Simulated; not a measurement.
In3SbTe2: the effect of functional

Crystal: In3SbTe2.

```
CELL_PARAMETERS angstrom
4.42810 0.00000 0.00000
-2.21405 3.83484 0.00000
0.00000 0.00000 10.75645
ATOMIC_POSITIONS crystal
Te 0.66667 0.33333 0.32831
Te 0.33333 0.66667 0.67169
Sb 0.00000 0.00000 0.00000
In 0.66667 0.33333 0.84307
In 0.33333 0.66667 0.15693
In 0.00000 0.00000 0.50000
```

The cell comes from a database or a generator and needn't be the stable form of this composition.

Alike in all runs:

| Quantity | Value |
| --- | --- |
| Program | unnamed code |
| Task | band structure |
| Potentials or basis | all-electron LAPW, scalar-relativistic |
| Cutoff | 188 eV (chosen from the basis error) |
| Basis error allowed | 0.002 eV/atom |
| k mesh | 7 × 7 × 3 |
| Occupations | fermi-dirac, width 0.05 eV |
| Spin | no spin polarisation |

| functional | pressure (GPa) | largest force (eV/Å) |
| --- | --- | --- |
| PBEsol | ? | ? |
| LDA | -4.1 | 0.15 |
| r2SCAN | -1.6 | 0.21 |
| PBE | -0.3 | 0.14 |

**Question.** What does the run with functional PBEsol give?

**Answer.** Pressure -2.9 GPa; largest force 0.15 eV/Å.

Wall-clock times with 6 atoms in the input: PBEsol band structure, 9.8 s; LDA band structure, 9.8 s; PBE band structure, 9.9 s; r2SCAN band structure, 12 s. They ran on 4 threads of Intel Xeon 6975P-C (Granite Rapids). This isn't a like-for-like benchmark. The hosts were shared, and the program was a development build.
